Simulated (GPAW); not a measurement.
Runs of GPAW 26.7.0 on TiSi. It takes space group Amm2 (No. 38, orthorhombic). Conventional cell: a = 3.799 Å, b = 3.613 Å, c = 4.279 Å, α = 90.00°, β = 90.00°, γ = 90.00°. Ti (site symmetry mm2) is surrounded by 8 Si at 2.62 to 2.90 Å and 4 Ti at 2.80 Å. Around Si (site symmetry mm2) lie 8 Ti at 2.62 to 2.90 Å and 4 Si at 2.80 Å. The cell comes from a database or a generator and needn't be the stable form of this composition.

| task | level | potentials or basis | cell | smearing | gap on the mesh (eV) | pressure (GPa) | largest force (eV/Å) |
| --- | --- | --- | --- | --- | --- | --- | --- |
| single point | RPBE | the program's PAW data sets (release 1.2.1) made for this functional, pw | as given | gaussian 0.1 eV | none | 2.8 | 0.05 |
| single point | PBE | GPAW PAW data sets (gpaw-data 1.2.1), pw | as given | fermi-dirac 0.05 eV | none | -0.1 | 0.05 |
| single point | PBE | GPAW PAW data sets (gpaw-data 1.2.1), pw | as given | gaussian 0.02 eV | none | -0.1 | 0.05 |
| single point | revPBE | the program's PAW data sets (release 1.2.1) made for this functional, pw | as given | gaussian 0.05 eV | none | (a) | 0.05 |
| single point | PBE | GPAW PAW data sets (gpaw-data 1.2.1), pw | atoms moved at random, drawn with an rms of 0.05 Å | fermi-dirac 0.05 eV | none | -0.1 | 0.07 |

Alike in all rows: no spin polarisation; k mesh 7 × 10 × 10; cutoff (eV) 600.

Task: Fill in the values left out.

Result: (a) 2.1.

A gap of «none» marks a metal or a gap under the smearing width.

Wall time of the runs with 2 atoms in the input: revPBE single point, 35 s; RPBE single point, 35 s; PBE single point (3 runs), 27 to 74 s each. They ran on one thread of Arm Neoverse V1 or Arm Neoverse V2. Each time covers all that its run computed. The hosts were shared with other jobs, which can slow a run.
